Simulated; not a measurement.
**ScSi: a listed cell, distorted in several ways**

Aim: see how energy, forces, stress and gap of ScSi answer to random distortions, distortions that keep the symmetry, other functionals. Nothing is relaxed unless a step says so.

Method: DFT PBE, scalar-relativistic, plane waves, PAW.

## Step 1: Starting point

It takes space group Cmcm (No. 63, orthorhombic). The conventional cell has a = 3.994 Å, b = 9.907 Å, c = 3.667 Å, α = 90.00°, β = 90.00°, γ = 90.00°. Sc (site symmetry m2m) has 7 Si at 2.77 to 2.95 Å as nearest neighbours. Si (site symmetry m2m) has 2 Si at 2.43 Å and 7 Sc at 2.77 to 2.95 Å as nearest neighbours.

Structure file:

```cif
data_structure
_symmetry_space_group_name_H-M 'Cmcm'
_symmetry_Int_Tables_number 63
_cell_length_a 3.9939
_cell_length_b 9.9070
_cell_length_c 3.6674
_cell_angle_alpha 90.000
_cell_angle_beta 90.000
_cell_angle_gamma 90.000
_cell_volume 145.11
loop_
_atom_site_label
_atom_site_type_symbol
_atom_site_symmetry_multiplicity
_atom_site_Wyckoff_symbol
_atom_site_fract_x
_atom_site_fract_y
_atom_site_fract_z
_atom_site_occupancy
Sc1 Sc 4 c 0.50000 0.36079 0.75000 1
Si1 Si 4 c 0.50000 0.08056 0.75000 1
```

The structure comes from the Materials Project (structure only).

## Step 2: A change within the space group

What differs from the listed cell: strain xx, yy, zz, yz, xz, xy = -1.1, -0.6, -3.8, +0.0, +0.0, +0.0 %; atoms moved by 0.15 Å root mean square, at most 0.18 Å.

File input.yaml:

```yaml
crystal:
  lattice:
    - [1.9749920203, -4.9247616025, 0.0]
    - [1.9749920203, 4.9247616025, 0.0]
    - [0.0, 0.0, 3.5266188526]
  atoms:
    - { symbol: Sc, position: [0.1568923888, 0.8431076112, 0.25] }
    - { symbol: Sc, position: [0.8431076112, 0.1568923888, 0.75] }
    - { symbol: Si, position: [0.4315074236, 0.5684925764, 0.25] }
    - { symbol: Si, position: [0.5684925764, 0.4315074236, 0.75] }
basis:
  ecutwfc: 420
kpoints:
  mp_grid: { grid: [12, 12, 12] }
hamiltonian:
  xc: pbe
scf:
  occupations: { method: gaussian, width: 0.1 }
output:
  forces: true
  stress: true
  eigenvalues: true
```

Run with:

```bash
$ dft run input.yaml --threads 1 --pin off --max-ram 1331MiB --backend cpu --events-out ev --progress --plain --runs-dir out
```

Standard output, shortened:

```text
Warning: RAYON_NUM_THREADS=1 ignored (pool sized by the plan → 1); use --threads N
[...]
Pseudopotentials: kind: paw
Pseudopotential: Sc, paw, valence charge 11, recommended cutoff 420 eV (normal), Sc.paw
Pseudopotential: Si, paw, valence charge 4, recommended cutoff 420 eV (normal), Si.paw
Functional definition: PBE
[...]
Crystal: 4 atoms, lattice volume = 68.602 Å³
Basis set: ecut = 420 eV, 1341 PW (Γ), exchange–correlation on 72×72×48 points (8 copies of the dense FFT grid, shifted against one another)
Bands: 19, of which v1, the nominal top of the filled ones, is band 15 counted from 1 (14 counted from 0)
Symmetry: 8 space group operations
Space group: Cmcm (ITA 63), of the structure as read, at distance tolerance 4.1e-5 Å
k-points: 301 of 1728
[...]
SCF iter   1: F=—  HF=-5546.052556 eV  |F-HF|=—  |Δ(HF+E_count)|=         —  Δρ=2.44e-3  dr2=4.57e-3  ethr=1.77e-3  ⟨swp⟩=5.2  Hψ=29070  notcnv=0
[...]
SCF iter   6: F=-5546.052071 eV  HF=-5546.052071 eV  |F-HF|=5.76e-9  |Δ(HF+E_count)|=   1.28e-8  Δρ=4.13e-6  dr2=1.39e-8  ethr=3.33e-10  ⟨swp⟩=5.9  Hψ=24166  notcnv=0
[...]
SCF converged after 6 iterations
Free energy (F): -5546.052071 eV
[...]
E sigma→0 (E₀):  -5546.044484 eV
Entropy (-TS):   -0.015173 eV (-3.793 meV/atom)
Fermi energy:    11.163071 eV
[...]
--- Forces (eV/Å), atoms counted from 1 ---
  atom   1  Sc    -0.00000000     1.16685385    -0.00000000
  atom   2  Sc     0.00000000    -1.16685385     0.00000000
  atom   3  Si    -0.00000000     2.03980112    -0.00000000
  atom   4  Si     0.00000000    -2.03980112     0.00000000
[...]
--- Stress (GPa, compression-positive) ---
        1.603163      -0.000000      -0.000000
       -0.000000      10.623403       0.000000
       -0.000000       0.000000      14.372658
  P = ⅓ Tr σ = 8.8664 GPa (88.664 kbar)
--- Band table (eV; the first three rows and the last of 301) ---
  k-point 0: bands = ["-37.9313", "-37.8751", "-16.6884", "-16.6632", "-16.5511", "-16.5242", "-16.4937", "-16.4220", "-0.4796", "5.3329", "7.8905", "8.4435", "9.2086", "9.8538", "11.3749", "12.2433", "12.9953", "13.0532", "13.7468"]
[...]
```

Wall time 19 s (1 thread of an Arm CPU, shared host); peak memory 0.56 GiB.

## Step 3: Functional and cell changed: r2SCAN

Against the listed cell: strain xx, yy, zz, yz, xz, xy = -2.2, -2.0, +0.9, +0.0, +0.0, +0.0 %; atoms moved by 0.06 Å root mean square, at most 0.06 Å.

File input.yaml:

```yaml
crystal:
  lattice:
    - [1.9533449895, -4.8521929469, 0.0]
    - [1.9533449895, 4.8521929469, 0.0]
    - [0.0, 0.0, 3.6999424872]
  atoms:
    - { symbol: Sc, position: [0.132745694, 0.867254306, 0.25] }
    - { symbol: Sc, position: [0.867254306, 0.132745694, 0.75] }
    - { symbol: Si, position: [0.4250582922, 0.5749417078, 0.25] }
    - { symbol: Si, position: [0.5749417078, 0.4250582922, 0.75] }
basis:
  ecutwfc: 500
kpoints:
  mp_grid: { grid: [12, 12, 12] }
hamiltonian:
  xc: r2scan
scf:
  occupations: { method: gaussian, width: 0.1 }
output:
  forces: true
  stress: true
  eigenvalues: true
```

Run with:

```bash
$ dft run input.yaml --threads 1 --pin off --max-ram 1331MiB --backend cpu --events-out ev --progress --plain --runs-dir out
```

Standard output, shortened:

```text
Warning: RAYON_NUM_THREADS=1 ignored (pool sized by the plan → 1); use --threads N
[...]
Pseudopotentials: kind: paw
Pseudopotential: Sc, paw, valence charge 11, recommended cutoff 500 eV (meta_gga), Sc.paw
Pseudopotential: Si, paw, valence charge 4, recommended cutoff 500 eV (meta_gga), Si.paw
Functional definition: r2SCAN
[...]
Crystal: 4 atoms, lattice volume = 70.136 Å³
Basis set: ecut = 500 eV, 1799 PW (Γ), exchange–correlation on 160×160×108 points (64 copies of the dense FFT grid, shifted against one another)
Bands: 19, of which v1, the nominal top of the filled ones, is band 15 counted from 1 (14 counted from 0)
Symmetry: 8 space group operations
Space group: Cmcm (ITA 63), of the structure as read, at distance tolerance 4.1e-5 Å
k-points: 301 of 1728
[...]
SCF converged after 7 iterations
Free energy (F): -5562.673360 eV
[...]
E sigma→0 (E₀):  -5562.668544 eV
Entropy (-TS):   -0.009632 eV (-2.408 meV/atom)
Fermi energy:    10.918193 eV
[...]
--- Forces (eV/Å), atoms counted from 1 ---
  atom   1  Sc    -0.00000000    -0.91670211     0.00000000
  atom   2  Sc     0.00000000     0.91670211    -0.00000000
  atom   3  Si    -0.00000000     1.12283621    -0.00000000
  atom   4  Si     0.00000000    -1.12283621     0.00000000
[...]
--- Stress (GPa, compression-positive) ---
        5.634484       0.000000      -0.000000
        0.000000       7.043171       0.000000
       -0.000000       0.000000       1.654273
  P = ⅓ Tr σ = 4.7773 GPa (47.773 kbar)
--- Band table (eV; the first three rows and the last of 301) ---
  k-point 0: bands = ["-40.3613", "-40.3137", "-18.1636", "-18.0430", "-18.0413", "-18.0342", "-17.9173", "-17.8930", "-1.0406", "4.7299", "7.5394", "8.2789", "8.4504", "9.3905", "10.8940", "11.8006", "12.4001", "12.7514", "13.1514"]
[...]
```

Wall time 52 s (1 thread of an Arm CPU, shared host); peak memory 0.83 GiB.

## Step 4: A change within the space group

Against the listed cell: strain xx, yy, zz, yz, xz, xy = +0.0, -4.5, +6.7, +0.0, +0.0, +0.0 %; atoms moved by 0.03 Å root mean square, at most 0.03 Å.

File input.yaml:

```yaml
crystal:
  lattice:
    - [1.9966590207, -4.7281079759, 0.0]
    - [1.9966590207, 4.7281079759, 0.0]
    - [0.0, 0.0, 3.9138281064]
  atoms:
    - { symbol: Sc, position: [0.1357809845, 0.8642190155, 0.25] }
    - { symbol: Sc, position: [0.8642190155, 0.1357809845, 0.75] }
    - { symbol: Si, position: [0.4220054571, 0.5779945429, 0.25] }
    - { symbol: Si, position: [0.5779945429, 0.4220054571, 0.75] }
basis:
  ecutwfc: 420
kpoints:
  mp_grid: { grid: [12, 12, 12] }
hamiltonian:
  xc: pbe
scf:
  occupations: { method: gaussian, width: 0.1 }
output:
  forces: true
  stress: true
  eigenvalues: true
```

Run with:

```bash
$ dft run input.yaml --threads 1 --pin off --max-ram 1331MiB --backend cpu --events-out ev --progress --plain --runs-dir out
```

Standard output, shortened:

```text
Warning: RAYON_NUM_THREADS=1 ignored (pool sized by the plan → 1); use --threads N
[...]
Pseudopotentials: kind: paw
Pseudopotential: Sc, paw, valence charge 11, recommended cutoff 420 eV (normal), Sc.paw
Pseudopotential: Si, paw, valence charge 4, recommended cutoff 420 eV (normal), Si.paw
Functional definition: PBE
[...]
Crystal: 4 atoms, lattice volume = 73.896 Å³
Basis set: ecut = 420 eV, 1473 PW (Γ), exchange–correlation on 72×72×54 points (8 copies of the dense FFT grid, shifted against one another)
Bands: 19, of which v1, the nominal top of the filled ones, is band 15 counted from 1 (14 counted from 0)
Symmetry: 8 space group operations
Space group: Cmcm (ITA 63), of the structure as read, at distance tolerance 4.2e-5 Å
k-points: 301 of 1728
[...]
SCF iter   1: F=—  HF=-5546.321324 eV  |F-HF|=—  |Δ(HF+E_count)|=         —  Δρ=2.98e-3  dr2=9.02e-3  ethr=1.77e-3  ⟨swp⟩=5.1  Hψ=28339  notcnv=0
[...]
SCF converged after 6 iterations
Free energy (F): -5546.319528 eV
[...]
E sigma→0 (E₀):  -5546.312818 eV
Entropy (-TS):   -0.013420 eV (-3.355 meV/atom)
Fermi energy:    10.192172 eV
[...]
--- Forces (eV/Å), atoms counted from 1 ---
  atom   1  Sc    -0.00000000    -0.24648862     0.00000000
  atom   2  Sc     0.00000000     0.24648862    -0.00000000
  atom   3  Si    -0.00000000     0.45648522    -0.00000000
  atom   4  Si     0.00000000    -0.45648522     0.00000000
[...]
--- Stress (GPa, compression-positive) ---
       -1.476134       0.000000      -0.000000
        0.000000       9.552844       0.000000
       -0.000000       0.000000      -9.880926
  P = ⅓ Tr σ = -0.6014 GPa (-6.014 kbar)
--- Band table (eV; the first three rows and the last of 301) ---
  k-point 0: bands = ["-39.0536", "-39.0142", "-17.7824", "-17.7391", "-17.7158", "-17.6977", "-17.6159", "-17.5701", "-0.6656", "4.5560", "7.4258", "7.7453", "7.9545", "8.7383", "10.4598", "10.6831", "11.1376", "11.8674", "12.0445"]
[...]
```

Wall time 20 s (1 thread of an Arm CPU, shared host); peak memory 0.59 GiB.

## Step 5: Random moves and strain, cell strained

What differs from the listed cell: strain xx, yy, zz, yz, xz, xy = +4.0, +3.3, +4.7, +2.0, +1.3, -0.4 %; atoms moved by 0.15 Å root mean square, at most 0.18 Å.

File input.yaml:

```yaml
crystal:
  lattice:
    - [2.0973435853, -5.1254130389, -0.073968068]
    - [2.056130533, 5.1087983437, 0.1241716063]
    - [0.0460998325, 0.0733489778, 3.8400757093]
  atoms:
    - { symbol: Sc, position: [0.186203371, 0.8945844846, 0.2446284187] }
    - { symbol: Sc, position: [0.8371364582, 0.11658817, 0.7178386793] }
    - { symbol: Si, position: [0.4083430336, 0.5881466282, 0.2914756973] }
    - { symbol: Si, position: [0.5683171373, 0.4006807172, 0.7460572048] }
basis:
  ecutwfc: 420
kpoints:
  mp_grid: { grid: [10, 10, 10] }
hamiltonian:
  xc: pbe
scf:
  occupations: { method: gaussian, width: 0.1 }
output:
  forces: true
  stress: true
  eigenvalues: true
```

Run with:

```bash
$ dft run input.yaml --threads 1 --pin off --max-ram 1331MiB --backend cpu --events-out ev --progress --plain --runs-dir out
```

Standard output, shortened:

```text
Warning: RAYON_NUM_THREADS=1 ignored (pool sized by the plan → 1); use --threads N
[...]
Pseudopotentials: kind: paw
Pseudopotential: Sc, paw, valence charge 11, recommended cutoff 420 eV (normal), Sc.paw
Pseudopotential: Si, paw, valence charge 4, recommended cutoff 420 eV (normal), Si.paw
Functional definition: PBE
[...]
Crystal: 4 atoms, lattice volume = 81.573 Å³
Basis set: ecut = 420 eV, 1595 PW (Γ), exchange–correlation on 80×80×54 points (8 copies of the dense FFT grid, shifted against one another)
Bands: 19, of which v1, the nominal top of the filled ones, is band 15 counted from 1 (14 counted from 0)
Symmetry: 1 space group operations
Space group: P1 (ITA 1), of the structure as read, at distance tolerance 4.3e-5 Å
k-points: 504 of 1000 (time reversal used)
[...]
SCF converged after 6 iterations
Free energy (F): -5545.867356 eV
[...]
E sigma→0 (E₀):  -5545.860305 eV
Entropy (-TS):   -0.014102 eV (-3.526 meV/atom)
Fermi energy:    8.985325 eV
[...]
--- Forces (eV/Å), atoms counted from 1 ---
  atom   1  Sc    -1.25269503     0.65536965     0.30227707
  atom   2  Sc     0.64770469    -0.20000234     0.93070762
  atom   3  Si    -0.27759345    -0.77888166    -1.30993859
  atom   4  Si     0.88258518     0.32349759     0.07694889
[...]
--- Stress (GPa, compression-positive) ---
       -6.588535       1.241460      -0.986034
        1.241459      -6.599621      -1.720632
       -0.986033      -1.720630      -7.139605
  P = ⅓ Tr σ = -6.7759 GPa (-67.759 kbar)
--- Band table (eV; the first three rows and the last of 504) ---
  k-point 0: bands = ["-40.5708", "-40.5161", "-19.2622", "-19.2111", "-19.1800", "-19.1595", "-19.1133", "-19.0912", "-1.2065", "3.1547", "5.8452", "7.0354", "7.6961", "8.3374", "8.9033", "9.7103", "10.1138", "10.5566", "10.7804"]
[...]
```

Run time: 65 s. Hardware: 1 thread of an Arm CPU, shared host; peak memory 0.87 GiB.

## Step 6: Summary of results

| step | case | energy (meV/atom) | pressure (GPa) | largest force (eV/Å) | gap on the mesh (eV) |
| --- | --- | --- | --- | --- | --- |
| 2 | a change within the space group | +0.0 | 8.9 | 2.04 | 0.00 |
| 3 | functional and cell changed: r2SCAN | n/a | 4.8 | 1.12 | 0.00 |
| 4 | a change within the space group | -67.1 | -0.6 | 0.46 | 0.00 |
| 5 | random moves and strain, cell strained | +46.0* | -6.8 | 1.55 | 0.00 |

Energies are counted from step 2, with the smearing taken to zero; a star marks another k mesh, which can shift energies by itself, so starred rows don't rank against the others. Other atoms or functionals have another zero of energy (n/a). A gap of 0.00 means none on the mesh at this level.

What this shows: Among the distorted cells of the listed formula and level the largest force, 2.04 eV/Å, comes in step 2, shared by 2 atoms. The distorted cells of the listed formula and level show no gap on the mesh.
